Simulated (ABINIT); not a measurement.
LuN in ABINIT: the effect of functional

Crystal: LuN.

```
Lu N
1.0
     0.00000    2.38300    2.38300
     2.38300    0.00000    2.38300
     2.38300    2.38300    0.00000
Lu N
1 1
Direct
  0.00000 0.00000 0.00000
  0.50000 0.50000 0.50000
```

Alike in all runs:

```yaml
Program: ABINIT 10.8.3 (patched build)
Task: single point
Potentials_or_basis: JTH PAW PBE v2.0
Cutoff: 844 eV
k_mesh: 10 × 10 × 10
Occupations: fermi-dirac, width 0.05 eV
Spin: no spin polarisation
```

| functional | pressure (GPa) |
| --- | --- |
| LDA | -9.0 |
| PBEsol | -4.0 |
| RPBE | ? |
| BLYP | 8.4 |
| AM05 | -4.0 |
| revPBE | 5.5 |
| PW91 | 2.1 |
| WC | -3.5 |

Problem. What does the run with functional RPBE give?

Solution. Pressure 6.6 GPa.

Caveats: the PAW data sets were made with another functional, which shifts forces and pressure a little.

Runs at the PBE level aren't shown here.

Cost: 8 timed runs behind this (inputs of 2 atoms) needed 1.9 to 3.5 min of wall time each (median 2.5 min), on one thread of Intel Xeon Platinum 8488C (Sapphire Rapids). The hosts were shared, so the times are rough.
